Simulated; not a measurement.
## Relaxing BaMoO$_{3}$

These are results of DFT PBE, scalar-relativistic, plane waves, PAW, not measurements. Run with 420 eV cutoff, 10×10×10 k-mesh, Gaussian smearing of 0.10 eV, no spin polarisation.

What was changed: biaxial strain in the a-b plane, c and atoms relaxed: -4.0 %.

Command:

```bash
dft run input.yaml --threads 1 --pin off --max-ram 2560MiB --backend cpu --events-out ev --progress --plain --runs-dir out
```

Input:

```yaml
crystal:
  lattice:
    - [3.8972797144, 0.0, 0.0]
    - [0.0, 3.8972797144, 0.0]
    - [0.0, 0.0, 4.157098362]
  atoms:
    - { symbol: Ba, position: [0.5, 0.5, 0.5] }
    - { symbol: Mo, position: [0.0, 0.0, 0.0] }
    - { symbol: O, position: [0.0, 0.5, 0.0] }
    - { symbol: O, position: [0.0, 0.0, 0.5] }
    - { symbol: O, position: [0.5, 0.0, 0.0] }
basis:
  ecutwfc: 420
kpoints:
  mp_grid: { grid: [10, 10, 10] }
hamiltonian:
  xc: pbe
scf:
  occupations: { method: gaussian, width: 0.1 }
output:
  forces: true
  stress: true
  eigenvalues: true
relax:
  adjacent_minimum: "off"
  f_tol: 0.008
  max_steps: 40
  cell: { stress_tol: 0.015, fix: [a, b, gamma] }
```

F is the free energy. Steps run on the plane waves of an earlier cell, but the last one, and at times one on the way, on a freshly chosen basis, so a repeated geometry can differ a little in energy. The held parts of the cell keep their stress, so P needn't end at zero.

Steps:

```
step F − F(1) (eV) largest force component (eV/Å) V (Å³/atom) P (GPa)
   1         0.0000                           0.000       12.628    13.11
   2        -0.0072                           0.000       12.745    11.35
   3        -0.0078                           0.000       12.826    10.20
   4        -0.0077                           0.000       12.831    10.13
   5        -0.0117                           0.000       12.831    10.24
   6        -0.0115                           0.000       12.843    10.08
   7        -0.0117                           0.000       12.843    10.09
   8        -0.0117                           0.000       12.844    10.07
   9        -0.0117                           0.000       12.844    10.07
```

Relaxed structure:

```xyz
5
Lattice="3.8973 0.0000 0.0000 0.0000 3.8973 0.0000 0.0000 0.0000 4.2280" Properties=species:S:1:pos:R:3 pbc="T T T"
Ba    1.9486    1.9486    2.1140
Mo    0.0000    0.0000    0.0000
O     0.0000    1.9486    0.0000
O     0.0000    0.0000    2.1140
O     1.9486    0.0000    0.0000
```

It takes space group P4/mmm (No. 123, tetragonal). The conventional cell has a = 3.897 Å, b = 3.897 Å, c = 4.228 Å, α = 90.00°, β = 90.00°, γ = 90.00°. Around Ba (site symmetry 4/mmm) lie 12 O at 2.76 to 2.88 Å. Around Mo (site symmetry 4/mmm) lie 6 O at 1.95 to 2.11 Å. Around O (site symmetry mmm) lie 2 Mo at 1.95 Å. O (site symmetry 4/mmm) has 2 Mo at 2.11 Å as nearest neighbours.

The run converged. The run took 110 s on 1 thread of AMD EPYC 7R43 64-Core Processor (Zen 3), on a shared host, peak memory 0.54 GiB.